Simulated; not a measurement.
## Frozen normal mode in AlGaAs₂

These are results of an electronic-structure code, DFT PBEsol, scalar-relativistic, plane waves, PAW, not measurements. Cutoff 420 eV, Γ-centred 12×12×12 k-points, Gaussian smearing of 0.05 eV. No spin polarisation. Energies are free energies at this smearing, counted from the undisturbed cell; pressure is positive in compression.

The starting cell (as given, not relaxed at this level; it stands at -0.1 GPa, and it needn't be the usual structure):

```
Al Ga As
1.0
     2.00566    1.15797    6.54588
    -2.00566    1.15797    6.54588
     0.00000   -2.31594    6.54588
Al Ga As
1 1 2
Direct
  0.99976 0.99976 0.99976
  0.50013 0.50013 0.50013
  0.12484 0.12484 0.12484
  0.62527 0.62527 0.62527
```

A zone-centre mode of this cell is frozen in: each atom moves by x times its row below, so x is the largest displacement.
```
atom ux uy uz
 Al1  0.000  0.000   1.000
 Ga2  0.000  0.000  -0.009
 As3  0.000  0.000  -0.231
 As4  0.000  0.000  -0.121
```

| x (Å) | ΔE (meV/cell) | force along the mode (eV/Å) | pressure (GPa) | gap on the mesh (eV) |
| --- | --- | --- | --- | --- |
| -0.2000 | 230.5 | 2.01 | 0.5 | 0.56 |
| -0.1500 | 137.9 | 1.67 | 0.3 | 0.62 |
| -0.1000 | ? | ? | 0.1 | 0.69 |
| -0.0500 | 16.9 | 0.67 | -0.1 | 0.76 |
| 0.0000 | 0.0 | -0.02 | -0.1 | 0.81 |
| 0.0500 | 21.0 | -0.85 | -0.1 | 0.73 |
| 0.1000 | 87.5 | -1.85 | 0.1 | 0.63 |
| 0.1500 | ? | ? | 0.5 | 0.51 |
| 0.1750 | 292.9 | -3.71 | ? | ? |
| 0.2000 | 394.8 | -4.45 | 1.1 | 0.36 |

Question: Give the withheld values.

Answer: ΔE (meV/cell) at x (Å) = -0.1000: 64.9; force along the mode (eV/Å) at x (Å) = -0.1000: 1.23; ΔE (meV/cell) at x (Å) = 0.1500: 208.7; force along the mode (eV/Å) at x (Å) = 0.1500: -3.04; pressure (GPa) at x (Å) = 0.1750: 0.8; gap on the mesh (eV) at x (Å) = 0.1750: 0.44.

Timing: 10 of the runs behind this (PBEsol single point; inputs of 4 atoms) took 15 to 41 s of wall time each (median 16 s), on 1 to 2 threads of Intel Xeon Platinum 8124M (Skylake/Cascade Lake) or Intel Xeon Platinum 8488C (Sapphire Rapids). Launch command of the longest: `dft run input.yaml --threads 1 --pin off --max-ram 2560MiB --backend cpu --events-out ev --progress --plain --runs-dir out`. The hosts were shared with other jobs. The program was a development build.
